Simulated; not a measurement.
Structure from Materials Project entry mp-3915 (possibly hypothetical), not relaxed further.

BaHgO2: DFT, r2SCAN, PAW with the program's default frozen-core files, scalar-relativistic.

```yaml
crystal:
  lattice:
    - [2.0800991377, 1.2009457971, 6.5028489148]
    - [-2.0800991377, 1.2009457971, 6.5028489148]
    - [0.0, -2.4018915942, 6.5028489148]
  atoms:
    - { symbol: Ba, position: [0.5, 0.5, 0.5] }
    - { symbol: Hg, position: [0.0, 0.0, 0.0] }
    - { symbol: O, position: [0.89838905, 0.89838905, 0.89838905] }
    - { symbol: O, position: [0.10161095, 0.10161095, 0.10161095] }
kpoints:
  mp_grid: { grid: [7, 7, 7] }
  band_path:
    path:
      - [0.0, 0.0, 0.0]
      - [0.5, 0.5, 0.5]
      - [0.8105955446, 0.1894044554, 0.5]
      - [0.5, -0.1894044554, 0.1894044554]
      - [0.5, 0.0, 0.0]
      - [0.0, 0.0, 0.0]
      - [0.3447022277, -0.3447022277, 0.0]
      - [0.6552977723, 0.0, 0.3447022277]
      - [0.5, 0.0, 0.5]
    npoints: 8
scf:
  occupations: { method: fermi_dirac, width: 0.02 }
hamiltonian:
  xc: r2scan
  pseudopotentials: { kind: paw }
output:
  forces: true
  stress: true
  eigenvalues: true
  efg: { contact_densities: true }
  populations: true
  bader: true
  dos: { projected: true, de: 0.2, e_range: [-14, 8] }
```

Output:

```
basis.fft_grid_basis auto: the FFT boxes are laid along the combinations [[1, 0, -1], [0, 1, -1], [0, 0, 1]] of the cell's own vectors, 4.160, 4.160 and 6.932 Å long. The dense box has 32×32×54 points. Along the cell's own vectors, as sized, it would have 54×54×54, 2.85 times as many. Of the 12 symmetry operations that the crystal satisfies within crystal.symmetry.tolerance (time reversal apart; of a slab, those that keep its plane) the dense box along the cell's own vectors carries 12, and the one as laid loses 8 of those. basis.fft_grid_basis: typed keeps the cell's own vectors: state it where this run's energies or levels are differenced outside the engine with another run's, or held beside a run that keeps those vectors.
Ba, Hg: output.efg is read without spin–orbit coupling, which moves field gradients at and beside such atoms by some per cent and up to a factor of two; PAW files take it under magnetization.noncollinear and magnetization.spin_orbit
Engine: dft
Pseudopotentials: kind: paw
Pseudopotential: Ba, paw, valence charge 10, recommended cutoff 500 eV (meta_gga)
Pseudopotential: Hg, paw, valence charge 20, recommended cutoff 500 eV (meta_gga)
Pseudopotential: O, paw, valence charge 6, recommended cutoff 500 eV (meta_gga)
Functional definition: r2SCAN
  parameter k0 = 0.174
  parameter k1 = 0.065
  parameter a1 = 4.9479
  exchange = r2scan_x(k0 = k0, k1 = k1, a1 = a1)
  correlation = r2scan_c
Crystal: 4 atoms, lattice volume = 97.468 Å³
Basis set: ecut = 500 eV, 2495 PW (Γ), FFT grids on a1−a3, a2−a3, a3, exchange–correlation on 128×128×216 points (64 copies of the dense FFT grid, shifted against one another)
Bands: 26, of which v1, the nominal top of the filled ones, is band 21 counted from 1 (20 counted from 0)
Symmetry: 12 space group operations
Space group: R-3m (ITA 166), of the structure as read, at distance tolerance 4.6e-5 Å
k-points: 44 of 343
Non-local potential: Ba, projectors of the file, l = 0: 3, l = 1: 2, l = 2: 2, l = 3: 2
Non-local potential: Hg, projectors of the file, l = 0: 3, l = 1: 2, l = 2: 2, l = 3: 1
Non-local potential: O, projectors of the file, l = 0: 2, l = 1: 2, l = 2: 1
PAW form: soft (Blöchl's): semilocal exchange-correlation on the pseudo side does not see the compensation charge
PAW frozen core: Ba, regenerated for the run's functional (the file was generated under x = pbe(κ = 0.804, μ = 0.2195149727645171), c = pbe(β = 0.06672455060314922))
PAW frozen core: Hg, regenerated for the run's functional (the file was generated under x = pbe(κ = 0.804, μ = 0.2195149727645171), c = pbe(β = 0.06672455060314922))
PAW frozen core: O, regenerated for the run's functional (the file was generated under x = pbe(κ = 0.804, μ = 0.2195149727645171), c = pbe(β = 0.06672455060314922))
PAW one-centre angular grid: Ba, 302 points (default); XC on 160 Gauss nodes
PAW one-centre angular grid: Hg, 590 points (default); XC on 160 Gauss nodes
PAW one-centre angular grid: O, 302 points (default); XC on 160 Gauss nodes
Initial density: superposition of atomic densities (neutral atoms: chi_scale 0, normalization atom), corrected by the library's trained network
Initial wavefunctions: pseudopotential atomic-orbital guess
Functional: x = r2scan, c = r2scan; τ floored in thin density (d = 2e-4 eV/Å³)
SCF iter   1: F=—  HF=-20931.244519 eV  |F-HF|=—  |Δ(HF+E_count)|=         —  Δρ=7.35e-3  dr2=6.13e-2  dr2_τ=1.31e-1  ethr=1.77e-3  ⟨swp⟩=8.0  Hψ=5793  notcnv=0
preconditioner: auto → Resta (q_TF=auto, 2.371 Å⁻¹)  ε∞=3.9  [insulator: Δε(μ)=2.889 eV  Ē_g=12.448 eV  σ=0.020 eV  W_gap=1.00  n_scr=22 (ndim 8)  ℏωp=21.3 eV  f_vac=0.157  D(μ)=0.00/eV (n_scr^D=0)  ε∞_Penn≈3.9]
SCF iter   2: F=—  HF=-20931.347268 eV  |F-HF|=—  |Δ(HF+E_count)|=   1.03e-1  Δρ=3.88e-3  dr2=6.72e-3  dr2_τ=2.27e-3  ethr=1.46e-4  ⟨swp⟩=3.0  Hψ=2520  notcnv=0  defer=44
SCF iter   3: F=—  HF=-20931.346784 eV  |F-HF|=—  |Δ(HF+E_count)|=   4.84e-4  Δρ=1.47e-3  dr2=2.24e-3  dr2_τ=2.24e-4  ethr=1.60e-5  ⟨swp⟩=2.3  Hψ=1931  notcnv=0  defer=44
SCF iter   4: F=—  HF=-20931.346468 eV  |F-HF|=—  |Δ(HF+E_count)|=   3.15e-4  Δρ=3.71e-4  dr2=1.15e-4  dr2_τ=2.21e-5  ethr=5.34e-6  ⟨swp⟩=2.0  Hψ=1949  notcnv=0  defer=44
SCF iter   5: F=—  HF=-20931.346482 eV  |F-HF|=—  |Δ(HF+E_count)|=   1.33e-5  Δρ=1.10e-4  dr2=2.02e-5  dr2_τ=1.13e-6  ethr=2.73e-7  ⟨swp⟩=2.1  Hψ=1907  notcnv=0  defer=44
SCF iter   6: F=—  HF=-20931.346482 eV  |F-HF|=—  |Δ(HF+E_count)|=   1.15e-7  Δρ=3.10e-5  dr2=1.30e-6  dr2_τ=1.01e-7  ethr=4.82e-8  ⟨swp⟩=2.0  Hψ=1379  notcnv=0  defer=44
SCF iter   7: F=-20931.346482 eV  HF=-20931.346482 eV  |F-HF|=3.92e-9  |Δ(HF+E_count)|=   4.03e-7  Δρ=8.19e-6  dr2=8.27e-8  dr2_τ=6.20e-9  ethr=2.38e-10  ⟨swp⟩=9.4  Hψ=6545  notcnv=0
SCF 1 converged in 7 iterations: F = -20931.346482 eV  dr2 = 8.27e-8
  greatest PAW one-centre occupation: 1.001 electrons in one spin orbital (limit 2), on the Hg atom at site 1 (counted from 0), in its partial waves of l = 0
NSCF: frozen V_eff on 65 k-points
SCF converged after 7 iterations
Free energy (F): -20931.346482 eV
Harris-Foulkes:  -20931.346482 eV  (|F-HF|=3.92e-9)
Internal energy: -20931.346482 eV  (E = F + TS)
E sigma→0 (E₀):  -20931.346482 eV
Fermi energy:    7.110918 eV
--- Per-component energies (eV) ---
  E_band       = -638.006790
  E_kinetic    = 1121.764978
  E_local      = -4835.828192  (includes V_loc(G=0)·N_el)
  E_nonlocal   = 224.192218
  E_hartree    = 2013.366414
  E_xc         = -512.200464
  E_vxc        = -649.929713  (∫ρ·V_xc dr)
  E_paw        = -15540.957816  (= ΣΔE_a)
  E_vpaw       = -566.704884  (= ΣTr[D̂ρ^β])
  E_aug_tail   = 0.002446  (compensation charges beyond the density's cutoff)
  E_vtau       = 41.758482  (kinetic-family band-sum trace: ∫τ·v_τ [+ j·A + Jᵃ·Aᵃ] dr)
  E_ewald      = -3401.543673
  E_core_change = -0.142394  (= ΣΔE_core)
  E_smearing   = -0.000000  (= −TS)
  E_closure    = -0.000000  (closes the sum)
  Σ components = -20931.346482   (vs F -20931.346482, Δ=0.00e0)
--- Forces (eV/Å), atoms counted from 1 ---
  atom   1  Ba     0.00000000    -0.00000000     0.00000000
  atom   2  Hg     0.00000000     0.00000000    -0.00000000
  atom   3  O      0.00000000    -0.00000000     0.29054656
  atom   4  O     -0.00000000    -0.00000000    -0.29054656
  max |Σ_I F_I| component: 5.55e-17 eV/Å
--- Stress (GPa, compression-positive) ---
       -0.796031      -0.000000      -0.000000
       -0.000000      -0.796031       0.000000
       -0.000000       0.000000      -2.810379
  P = ⅓ Tr σ = -1.4675 GPa (-14.675 kbar)
--- PAW observables at the nuclei: V_zz in 10²¹ V/m², potentials from the cell's mean, atoms counted from 1 ---
  atom   1  Ba V_zz =   +10.743068   η = 0.0000   by run symmetry: allowed
            electrostatic potential = -9622.264563 V   contact ρ = 2064267.961255 e/Å³
  atom   2  Hg V_zz =   -75.333299   η = 0.0000   by run symmetry: allowed
            electrostatic potential = -16786.754006 V   contact ρ = 14123308.726557 e/Å³
  atom   3  O  V_zz =   +13.890423   η = 0.0000   by run symmetry: allowed
            electrostatic potential = -623.665626 V   contact ρ = 2153.823556 e/Å³
  atom   4  O  V_zz =   +13.890423   η = 0.0000   by run symmetry: allowed
            electrostatic potential = -623.665626 V   contact ρ = 2153.823556 e/Å³
--- Band table (eV; the first three rows and the last of 44) ---
  k-point 0: bands = ["-110.5011", "-58.4282", "-58.2673", "-58.2673", "-19.9893", "-11.6401", "-11.2921", "-4.5454", "-4.4828", "-4.4828", "-1.0087", "-0.4913", "-0.4913", "-0.1810", "-0.1810", "1.5700", "3.8746", "4.7582", "4.7582", "4.8314", "4.8314", "8.4907", "12.5880", "12.7511", "12.9936", "12.9936"]
  k-point 1: bands = ["-110.5011", "-58.4282", "-58.2674", "-58.2673", "-19.9676", "-11.6912", "-11.2691", "-4.6291", "-4.5551", "-4.5292", "-0.9170", "-0.4913", "-0.4810", "-0.1888", "-0.1480", "1.7747", "3.7773", "4.5340", "4.6055", "4.9852", "5.1098", "8.7592", "12.0403", "12.3176", "13.1479", "13.2449"]
  k-point 2: bands = ["-110.5011", "-58.4282", "-58.2676", "-58.2674", "-19.9179", "-11.8037", "-11.2200", "-4.8525", "-4.6580", "-4.6299", "-0.7238", "-0.4933", "-0.4600", "-0.2081", "-0.0721", "2.3089", "3.6197", "4.2120", "4.3236", "5.3680", "5.4439", "9.1455", "11.0853", "11.5960", "13.3531", "13.3730"]
  k-point 43: bands = ["-110.5011", "-58.4282", "-58.2674", "-58.2673", "-19.9663", "-11.8044", "-11.1486", "-4.6842", "-4.5326", "-4.5272", "-0.8032", "-0.4773", "-0.4463", "-0.1879", "-0.1465", "1.8795", "3.3679", "4.0675", "4.2054", "5.4715", "5.6249", "9.4391", "11.1066", "12.3509", "12.7631", "13.0678"]
--- Löwdin populations: 4 sites ---
  site symbol       q [e]
     0     Ba      8.2762
     1     Hg     18.9058
     2      O      7.1835
     3      O      7.1835
  spilling = 0.010735 (of n_electrons = 42.000000)
--- Bader charges: 4 sites ---
  site symbol  charge [e]  shift [e]
     0     Ba      1.6078     0.0000
     1     Hg      0.7428     0.0037
     2      O     -1.1753     0.0018
     3      O     -1.1753     0.0018
  estimated error of the sums over rays = 1.7e-4 e
```

populations.tsv:

```
# site	symbol	l	j	q
# orbitals = lowdin
# n_electrons = 42.000000
# spilling = 0.010735
0	Ba	0_5S	-	1.966241
0	Ba	0_6S	-	0.342728
0	Ba	1_5P	-	5.967238
1	Hg	0_5S	-	1.991050
1	Hg	0_6S	-	1.173874
1	Hg	1_5P	-	5.998099
1	Hg	2_5D	-	9.742799
2	O	0_2S	-	1.900609
2	O	1_2P	-	5.282934
3	O	0_2S	-	1.900609
3	O	1_2P	-	5.282934
```

bader_charges.tsv:

```
# site	symbol	x_ang	y_ang	z_ang	partial_charge_e	electrons	volume_ang3	relative_density_drop	shared_charge_e	partial_wave_shift_e
# quadrature_error_electrons = 1.7e-4
0	Ba	0.0000	0.0000	9.7543	1.60778	54.39222	26.37	-	1.60778	0.00000
1	Hg	0.0000	0.0000	0.0000	0.74284	79.25716	33.94	-	0.74284	0.00368
2	O	0.0000	0.0000	17.5263	-1.17531	9.17531	18.58	-	-1.17531	0.00184
3	O	0.0000	0.0000	1.9823	-1.17531	9.17531	18.58	-	-1.17531	0.00184
```

Timing: the run behind this (4 atoms in its input) took 55 s of wall time on one thread (processor not recorded). The program was a development build.
